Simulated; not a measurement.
Input and command of a plane-wave DFT calculation:

```yaml
crystal:
  lattice:
    - [-3.5006444587, 0.0, 0.0]
    - [-1.7503222293, -3.0316470308, 0.0]
    - [-1.0501933376, 0.0, 11.5631333738]
  atoms:
    - { symbol: Al, position: [0.5280148084, 0.6666666667, 0.4621728609] }
    - { symbol: Al, position: [0.1492751916, 0.3333333333, 0.6135271391] }
    - { symbol: Al, position: [0.0446814751, 0.3333333333, 0.9621728609] }
    - { symbol: Al, position: [0.6326085249, 0.6666666667, 0.1135271391] }
    - { symbol: Al, position: [0.913645, 1.0, 0.28785] }
    - { symbol: Al, position: [-0.236355, 0.0, 0.78785] }
    - { symbol: B, position: [-0.161355, 1.0, 0.53785] }
    - { symbol: B, position: [-0.011355, 1.0, 0.03785] }
    - { symbol: C, position: [0.0969783333, 0.3333333333, 0.78785] }
    - { symbol: C, position: [0.5803116667, 0.6666666667, 0.28785] }
basis:
  ecutwfc: 420
kpoints:
  mp_grid: { grid: [11, 11, 3] }
hamiltonian:
  xc: pbe
scf:
  occupations: { method: gaussian, width: 0.05 }
output:
  forces: true
  stress: true
  eigenvalues: true
```

```bash
dft run input.yaml --threads 2 --pin off --max-ram 5120MiB --backend cpu --events-out ev --progress --plain --runs-dir out
```

Processor: Intel(R) Xeon(R) CPU @ 2.80GHz (Skylake/Cascade Lake), 2 threads, on a host shared with other jobs.

Q: Estimate time, memory and problem size.

A: About 18 s on 2 threads of Intel(R) Xeon(R) CPU @ 2.80GHz (Skylake/Cascade Lake) (shared host), peak memory 0.78 GiB. It solves 26 bands at 182 k points (the mesh reduced by symmetry) with about 2381 plane waves, in 8 SCF iterations.
